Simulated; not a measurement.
SnP:

```
Sn P
1.0
    -2.03385    1.95353    3.06758
     1.92854   -1.85716    2.93997
     2.00981    1.83313   -3.00660
Sn P
1 1
Direct
  0.00061 0.00061 0.00000
  0.57139 0.57139 0.00000
```

The cell comes from a database or a generator and needn't be the stable form of this composition.

The cell isn't the ideal one: cell strained at random at fixed volume.

* Program: an electronic-structure code
* Task: relaxation of the atoms
* Functional: PBE
* Dispersion: D4
* Potentials or basis: all-electron LAPW, scalar-relativistic
* Basis error allowed: 0.001 eV/atom
* k mesh: 8 × 8 × 8
* Occupations: fermi-dirac, width 0.01 eV
* Spin: no spin polarisation

At the start: volume 22.38 Å³/atom.

Where does the relaxation end?

Over 3 steps the energy falls by 2.4 meV/atom; space group P1 (No. 1, to 0.05 Å).

Step by step:
```tsv
step	energy change (eV)	largest force (eV/Å)
1	0.0000	0.2262
2	-0.0046	0.0409
3	-0.0048	0.0098
```

Final structure:
```xyz
2
Lattice="-2.0338 1.9535 3.0676 1.9285 -1.8572 2.9400 2.0098 1.8331 -3.0066" Properties=species:S:1:pos:R:3 pbc="T T T"
Sn    0.0099   -0.0074    0.0225
P    -0.0701    0.0625    3.4138
```

Time and hardware: the PBE+D4 relaxation behind this (2 atoms in its input) took 2.3 min of wall time on one thread of Intel Xeon Platinum 8259CL (Skylake/Cascade Lake), with a peak memory of 0.7 GiB. The host was shared, and the program was a development build.
